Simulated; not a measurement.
**CaMg₂S₃O₁₂: field gradients at two levels of theory**

Cell: a computed structure from the Materials Project (it need not be an observed phase), taken as it stands.

```cif
data_CaMg2S3O12
_symmetry_space_group_name_H-M 'P6_3/m'
_symmetry_Int_Tables_number 176
_cell_length_a 8.4696
_cell_length_b 8.4696
_cell_length_c 7.4472
_cell_angle_alpha 90.000
_cell_angle_beta 90.000
_cell_angle_gamma 120.000
loop_
_atom_site_label
_atom_site_type_symbol
_atom_site_symmetry_multiplicity
_atom_site_Wyckoff_symbol
_atom_site_fract_x
_atom_site_fract_y
_atom_site_fract_z
Ca Ca 2 b 0.0000 0.0000 0.5000
Mg Mg 4 f 0.3333 0.6667 0.4528
S S 6 h 0.6701 0.6366 0.2500
O13 O 6 h 0.4802 0.6078 0.2500
O14 O 6 h 0.9633 0.8006 0.7500
O15 O 12 i 0.1423 0.7008 0.5858
```

One atom of each set is listed.

First run. Method: Kohn–Sham DFT, PBE, plane waves and PAW, scalar-relativistic, 420 eV cutoff, Γ-centred 3×3×3 k-points, Fermi–Dirac smearing 0.02 eV.

| site | V_zz (10²¹ V/m²) | η |
| --- | --- | --- |
| Ca | -4.83 | 0.00 |
| Mg | 0.060 | 0.00 |
| S | -0.83 | 0.58 |
| O13 | 14.25 | 0.19 |
| O14 | 13.40 | 0.20 |
| O15 | 13.83 | 0.10 |

Second run. The same atoms and settings, except that the functional is r2SCAN and the cutoff is 500 eV.

Question: What does the second run give?

Answer: 

```csv
site,V_zz,η,change of V_zz
Ca,-4.99,0.00,-0.16
Mg,0.086,0.00,+0.03
S,-0.81,0.73,+0.02
O13,14.69,0.18,+0.44
O14,13.86,0.19,+0.46
O15,14.21,0.10,+0.38
```

The largest change of V_zz is on O14, from 13.40 to 13.86. In per cent, |V_zz| changes by +3 on Ca, -2 on S, +3 on O (all sites that start above 0.5).

For the first run: The largest force is 0.3 eV/Å, so the atoms aren't at the calculated equilibrium and relaxing them would move these values.
For the second run: The largest force is 0.5 eV/Å, so the atoms aren't at the calculated equilibrium and relaxing them would move these values.

Of two timed runs behind this (inputs of 36 atoms), the shorter took 58 s of wall time and the longer 1.8 min, on one thread of Intel Xeon Platinum 8259CL (Skylake/Cascade Lake). Launch command: `dft run input.yaml --threads 1 --pin off --max-ram 2560MiB --backend cpu --events-out ev --progress --plain --runs-dir out`. The hosts were shared, so the times are rough. The program was a development build.
